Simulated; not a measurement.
# Barrier of one jump, Ga in Al

Theory: DFT PBE, scalar-relativistic, plane waves, PAW. (420 eV cutoff, 3×3×3 k-mesh, Gaussian smearing of 0.10 eV, no spin polarisation)

In a supercell of 27 host sites, Ga trades places with a neighbouring Al vacancy, moving 2.63 Å between the relaxed ends. Climbing-image nudged elastic band at fixed cell with images 0 (start) to 6 (end), the path measured over all atoms, converged to 0.05 eV/Å; the order of the saddle wasn't checked, and the small cell leaves errors of about a tenth of an eV.

Command:

```bash
dft run input.yaml --threads 4 --pin off --max-ram 10240MiB --backend cpu --events-out ev --progress --plain --runs-dir out
```

Input:

```yaml
crystal:
  lattice:
    - [6.0624313821, 0.0, -6.0624313821]
    - [0.0, 6.0624313821, -6.0624313821]
    - [6.0624313821, 6.0624313821, 0.0]
  atoms:
    - { symbol: Ga, position: [0.6666666667, 0.6531449094, 0.0135217573] }
    - { symbol: Al, position: [0.6666916072, 0.6637500625, 0.3352785756] }
    - { symbol: Al, position: [0.6626703954, 0.6683469951, 0.6679175424] }
    - { symbol: Al, position: [0.6666417262, 0.331388091, 1.0029166041] }
    - { symbol: Al, position: [0.6669406981, 0.3340758598, 0.6602558249] }
    - { symbol: Al, position: [0.670662938, -0.0012508757, -0.0016803284] }
    - { symbol: Al, position: [0.6663926352, 0.0064108418, 0.3325908069] }
    - { symbol: Al, position: [0.6666666667, 0.0049277625, 0.6617389042] }
    - { symbol: Al, position: [0.3309541114, 0.6674055541, 0.9992611126] }
    - { symbol: Al, position: [0.3342797546, 0.6637500625, 0.3352785756] }
    - { symbol: Al, position: [0.3325508182, 0.6675694798, 0.6673288837] }
    - { symbol: Al, position: [0.3326448494, 0.3366447603, -0.0019344592] }
    - { symbol: Al, position: [0.3375563271, 0.333984264, 0.3326824027] }
    - { symbol: Al, position: [0.3387276172, 0.3340758598, 0.6602558249] }
    - { symbol: Al, position: [0.3322682661, -0.0012508757, -0.0016803284] }
    - { symbol: Al, position: [0.33179193, -0.0003622254, 0.3367783655] }
    - { symbol: Al, position: [0.3323833735, -0.0006534076, 0.6673200742] }
    - { symbol: Al, position: [0.0023792219, 0.6674055541, -0.0007388874] }
    - { symbol: Al, position: [0.0006884839, 0.6686011258, 0.3300219063] }
    - { symbol: Al, position: [0.0010650672, 0.6683469951, 0.6679175424] }
    - { symbol: Al, position: [-0.0009464213, 0.331388091, 0.0029166041] }
    - { symbol: Al, position: [-0.0042229938, 0.333984264, 0.3326824027] }
    - { symbol: Al, position: [0.0015414034, 0.3298883011, 0.6670288921] }
    - { symbol: Al, position: [0.0007825151, -0.000662217, -0.0009028132] }
    - { symbol: Al, position: [-0.0053942839, 0.0064108418, 0.3325908069] }
    - { symbol: Al, position: [0.0009499598, -0.0006534076, 0.6673200742] }
basis:
  ecutwfc: 420
  xc_grid: 2
kpoints:
  mp_grid: { grid: [3, 3, 3], shift: [0.0, 0.0, 0.0] }
hamiltonian:
  xc: pbe
scf:
  occupations: { method: gaussian, width: 0.1 }
output:
  forces: true
neb:
  images: 5
  f_tol: 0.05
  max_iterations: 70
  order_check: false
  final_atoms:
    - { symbol: Ga, position: [0.6666666667, 0.3468560502, 0.3198106165] }
    - { symbol: Al, position: [0.666691526, 0.6686120849, 0.3304170479] }
    - { symbol: Al, position: [0.6663926206, 0.6659240715, 0.6730777657] }
    - { symbol: Al, position: [0.6666418073, 0.3362496188, 0.9980545817] }
    - { symbol: Al, position: [0.6706629587, 0.331653075, 0.6654154933] }
    - { symbol: Al, position: [0.6669407127, -0.006411099, 0.0007425951] }
    - { symbol: Al, position: [0.6626703746, 0.0012511733, 0.3350135916] }
    - { symbol: Al, position: [0.6666666667, -0.0049271609, 0.6715938275] }
    - { symbol: Al, position: [0.337556364, 0.6660155204, 1.0006511462] }
    - { symbol: Al, position: [0.3342793412, 0.6686120849, 0.3304170479] }
    - { symbol: Al, position: [0.3317918407, 0.670111637, 0.6663046815] }
    - { symbol: Al, position: [0.332644924, 0.331398673, 0.003311479] }
    - { symbol: Al, position: [0.3309541184, 0.3325944309, 0.3340722357] }
    - { symbol: Al, position: [0.3322684729, 0.331653075, 0.6654154933] }
    - { symbol: Al, position: [0.3387277911, -0.006411099, 0.0007425951] }
    - { symbol: Al, position: [0.3325507882, 0.0006621545, 0.334236269] }
    - { symbol: Al, position: [0.3323834159, 0.0006533285, 0.6660133382] }
    - { symbol: Al, position: [-0.0042230307, 0.6660155204, 0.0006511462] }
    - { symbol: Al, position: [0.0006884094, 0.6633551876, 0.3352679937] }
    - { symbol: Al, position: [-0.0053944578, 0.6659240715, 0.6730777657] }
    - { symbol: Al, position: [-0.0009460079, 0.3362496188, -0.0019454183] }
    - { symbol: Al, position: [0.0023792149, 0.3325944309, 0.3340722357] }
    - { symbol: Al, position: [0.0007825451, 0.3324303977, 0.6660045122] }
    - { symbol: Al, position: [0.0015414926, 0.0003619851, -0.0034449703] }
    - { symbol: Al, position: [0.0010648605, 0.0012511733, 0.3350135916] }
    - { symbol: Al, position: [0.0009499175, 0.0006533285, 0.6660133382] }
```

Course of the band:

```tsv
iteration	largest band force (eV/Å)	climbing image	energies over image 0 (eV)
1	0.716	none	0.000 0.140 0.406 0.536 0.406 0.140 0.000
2	0.227	3	0.000 0.069 0.215 0.290 0.215 0.069 0.000
3	0.036	3	0.000 0.061 0.188 0.251 0.188 0.061 0.000
4	0.029	3	0.000 0.061 0.188 0.250 0.188 0.061 0.000
```

Final band:

```tsv
image	path (Å)	E − E(0) (eV)	Ga x (Å)	Ga y (Å)	Ga z (Å)	force on Ga (eV/Å)
0	0.00	0.000	4.124	4.042	-8.001	0.01
1	0.46	0.061	4.411	4.042	-7.714	0.24
2	0.91	0.188	4.728	4.042	-7.397	0.25
3	1.37	0.250	5.052	4.042	-7.073	0.00
4	1.83	0.188	5.376	4.042	-6.748	0.25
5	2.28	0.061	5.693	4.042	-6.432	0.24
6	2.74	0.000	5.980	4.042	-6.144	0.01
```

Barrier 0.25 eV. The run took 5 min on 4 threads of AMD EPYC 7R43 64-Core Processor (Zen 3), with other jobs on the host, peak memory 2.8 GiB.